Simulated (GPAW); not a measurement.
Crystal: SiC (Moissanite 3C).

```xyz
2
Lattice="0.0000 2.1790 2.1790 2.1790 0.0000 2.1790 2.1790 2.1790 0.0000" Properties=species:S:1:pos:R:3 pbc="T T T"
Si    0.0000    0.0000    0.0000
C     3.2685    3.2685    3.2685
```

```yaml
Program: GPAW 26.7.0
Task: relaxation of cell and atoms
Functional: PBE
Potentials_or_basis: GPAW PAW data sets (gpaw-data 1.2.1)
Cutoff: 800 eV
Basis: pw
k_mesh: 10 × 10 × 10
Occupations: fermi-dirac, width 0.05 eV
Spin: no spin polarisation
```

At the start: pressure 4.5 GPa; volume 10.35 Å³/atom.

**Question.** Where does the relaxation end?

**Answer.** Over 3 steps the energy falls by 3.3 meV/atom and the volume is 10.56 Å³/atom (+2.0 %); space group F-43m (No. 216, to 0.05 Å).

Step by step:
```csv
step,energy change (eV),largest force (eV/Å),pressure (GPa),volume (Å³)
1,0.0000,0.0000,4.51,20.69
2,-0.0033,0.0000,3.09,20.82
3,-0.0065,0.0000,0.06,21.11
```

Final structure:
```
Si C
1.0
     0.00000    2.19363    2.19363
     2.19363    0.00000    2.19363
     2.19363    2.19363    0.00000
Si C
1 1
Direct
  0.00000 0.00000 0.00000
  0.75000 0.75000 0.75000
```

Caveat: the real-space grid changes only in steps as the cell moves.

Cost: the PBE cell relaxation behind this (2 atoms in its input) took 38 s on one thread of Arm Neoverse V1. The host was shared with other jobs, which can slow a run.
